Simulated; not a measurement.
## Lattice dynamics at Γ of KMgH₃ (Pm-3m)

Perturbation theory with PBEsol on the PBEsol cell, ground state and force constants on a 6×6×6 mesh. Spin-unpolarised throughout; all numbers are computed.

The symmetry is Pm-3m (No. 221, cubic); conventional cell a = 3.975 Å, 12.57 Å³ an atom. Around K lie 12 H at 2.81 Å; around Mg lie 6 H at 1.99 Å; around H lie 2 Mg at 1.99 Å and 4 K at 2.81 Å.

```cif
data_structure
_symmetry_space_group_name_H-M 'P 1'
_symmetry_Int_Tables_number 1
_cell_length_a 3.9754
_cell_length_b 3.9754
_cell_length_c 3.9754
_cell_angle_alpha 90.000
_cell_angle_beta 90.000
_cell_angle_gamma 90.000
_cell_volume 62.83
loop_
_atom_site_label
_atom_site_type_symbol
_atom_site_fract_x
_atom_site_fract_y
_atom_site_fract_z
_atom_site_occupancy
K1 K 0.00000 0.00000 0.00000 1
Mg1 Mg 0.50000 0.50000 0.50000 1
H1 H 0.00000 0.50000 0.50000 1
H2 H 0.50000 0.00000 0.50000 1
H3 H 0.50000 0.50000 0.00000 1
```

Optical modes without the longitudinal term:

| ω (cm⁻¹) | degeneracy | IR intensity, summed over the level ((D/Å)²/amu) |
| --- | --- | --- |
| 188 | 3 | 0.54 |
| 585 | 3 | 147.03 |
| 633 | 3 | 0.00 |
| 1209 | 3 | 54.95 |

All optical modes at Γ are real, from 188 to 1209 cm⁻¹ without the longitudinal term; this says nothing of other wave vectors. With the long-range field the highest mode reaches 1309 cm⁻¹. Of the real levels 3 are infrared active, the strongest at 585 cm⁻¹.

The electronic dielectric tensor ε∞ is 3.70 in all directions. With the ions relaxed, ε⁰ is 9.2 in all directions. Born charges, averaged over directions: K +0.97, Mg +1.86, H -0.94 e. The program notes that the ground state's band table doesn't vouch for all the bands that the response reads.

For comparison, on the r2SCAN cell the mean ε∞ is 3.29 with r2SCAN (ground state on 6×6×6; least gap 3.20 eV in its run on 6×6×6 and the special points), 3.56 with PBE (ground state on 6×6×6; least gap 2.54 eV in its run on 6×6×6 and the special points).

Time and hardware: 8 timed runs behind this took 1.2 to 15 s of wall time each (median 3 s), on 2 threads of AMD EPYC 7R13 (Zen 3), plus one NVIDIA H100 GPU for 3 of the runs. For example: PBE band structure (5 atoms), 1.2 s on 2 threads; PBE relaxation (5 atoms), 1.2 s on 2 threads; r2SCAN single point (5 atoms), 1.5 s on 2 threads; PBEsol relaxation (5 atoms), 1.7 s on 2 threads; r2SCAN relaxation (5 atoms), 4.3 s on 2 threads; PBEsol phonon run, 14 s on one NVIDIA H100 GPU, with 2 threads. The times give a sense of scale, and aren't a controlled comparison. The hosts were shared with other jobs. The program was a development build.
